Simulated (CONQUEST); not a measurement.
Wanted: the native input for a CONQUEST 1.3 run.

* Task: single point
* Functional: BP86
* Potentials or basis: PseudoDojo NC PBEsol, DZP, grid cutoff 80 Ha
* k mesh: 5 × 5 × 1
* Occupations: fermi-dirac, width 0.05 eV
* Spin: no spin polarisation
* Solver: diagonalisation
* SCF tolerance: 1e-06

ZrGe2S, a slab with vacuum:

```xyz
8
Lattice="3.6260 0.0000 0.0000 0.0000 3.6260 0.0000 0.0000 0.0000 23.0190" Properties=species:S:1:pos:R:3 pbc="T T T"
Ge    0.0000    0.0000   15.5190
Ge    1.8130    1.8130   15.5190
Zr    1.8130    0.0000   13.3058
S     0.0000    1.8130   12.4878
S     1.8130    0.0000   10.5312
Zr    0.0000    1.8130    9.7132
Ge    0.0000    0.0000    7.5000
Ge    1.8130    1.8130    7.5000
```

The cell isn't the ideal one: the (0 0 1) slab of ZrGeS, cut from the database cell, not relaxed.

The input as run:

Conquest_input

```
IO.Title ZrGe2S
IO.Coordinates coords.dat
IO.FractionalAtomicCoords T
IO.Iprint 2
IO.Iprint_init 1
General.NumberOfSpecies 3
General.PseudopotentialType hamann
General.FunctionalType -106132
General.DifferentFunctional T
AtomMove.TypeOfRun static
AtomMove.FullStress T
Grid.GridCutoff 80
DM.SolutionMethod diagon
Diag.MPMesh T
Diag.GammaCentred T
Diag.MPMeshX 5
Diag.MPMeshY 5
Diag.MPMeshZ 1
Diag.kT 0.00183747
minE.SCTolerance 1e-6
SC.MaxIters 100
IO.AtomChargeOutput T
SC.KerkerPreCondition T
SC.KerkerFactor 0.3
SC.LinearMixingFactor 0.3
IO.DumpESPot T
%block ChemicalSpeciesLabel
1 72.610 Ge
2 91.220 Zr
3 32.070 S
%endblock
```

coords.dat

```
    6.8521469279     0.0000000000     0.0000000000
    0.0000000000     6.8521469279     0.0000000000
    0.0000000000     0.0000000000    43.4996056628
8
  0.0000000000   0.0000000000   0.6741821970 1 T T T
  0.5000000000   0.5000000000   0.6741821970 1 T T T
  0.5000000000   0.0000000000   0.5780336240 2 T T T
  0.0000000000   0.5000000000   0.5425004560 3 T T T
  0.5000000000   0.0000000000   0.4574995440 3 T T T
  0.0000000000   0.5000000000   0.4219663760 2 T T T
  0.0000000000   0.0000000000   0.3258178030 1 T T T
  0.5000000000   0.5000000000   0.3258178030 1 T T T
```

Potentials or basis: PseudoDojo NC PBEsol, DZP, grid cutoff 80 Ha.

Run with:

```sh
$ OMP_NUM_THREADS=1 Conquest
```

Results of the run:

The largest force is 1.392 eV/Å and the band gap on the k mesh is none (metal or under the smearing width). The mulliken charges are Ge -0.06; Zr +0.70; S -0.57 e and the work function is 5.29 eV.

Caveat: a basis that ends near the atoms lowers the work function, often by some tenths of an eV; the potentials were made for another functional, which shifts forces and pressure; Mulliken charges move with the basis; the basis of atomic orbitals isn't converged, which shifts pressures, moduli and gaps.

It took 3.7 min on 1 thread of AMD EPYC 7B13 (Zen 3) (shared host), peak memory 0.98 GiB.
